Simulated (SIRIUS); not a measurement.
TlCl:

```
Tl Cl
1.0
     3.83400    0.00000    0.00000
     0.00000    3.83400    0.00000
     0.00000    0.00000    3.83400
Tl Cl
1 1
Direct
  0.00000 0.00000 0.00000
  0.50000 0.50000 0.50000
```

| Item | Value |
| --- | --- |
| Program | SIRIUS 7.10.0 |
| Task | single point |
| Functional | PBE |
| Potentials or basis | PseudoDojo 0.4.1 PBE standard (scalar relativistic) |
| Cutoff | 849 eV |
| Density cutoff | 3397 eV |
| k mesh | 7 × 7 × 7 |
| Occupations | fermi-dirac, width 0.05 eV |
| Spin | no spin polarisation |

On this cell: pressure 1.2 GPa; largest force zero by symmetry; band gap on the k mesh 2.54 eV.

The same run follows on a disturbed copy (atoms moved at random, drawn with an rms of 0.05 Å):

```xyz
2
Lattice="3.8340 0.0000 0.0000 0.0000 3.8340 0.0000 0.0000 0.0000 3.8340" Properties=species:S:1:pos:R:3 pbc="T T T"
Tl   -0.0386    0.0328    0.0562
Cl    1.9071    1.9440    1.9031
```

Task: What does the disturbed cell give?

Result: The energy moves by +0.4 meV/atom; pressure 1.3 GPa; largest force 0.021 eV/Å; band gap on the k mesh 2.54 eV.

Forces in eV/Å, atoms in the order of the input:
```
Tl   0.008 -0.002 -0.020
Cl  -0.008  0.002  0.020
```

Caveats: spin-orbit coupling is left out, which as a rule narrows the gap of such compounds by several tenths of an eV; an odd mesh through Γ misses points on the zone boundary, where band edges often lie.

Cost: of two timed runs behind this (PBE single point; inputs of 2 atoms), the shorter took 35 s of wall time and the longer 4.4 min, on one thread of Arm Neoverse V1. The hosts were shared with other jobs.
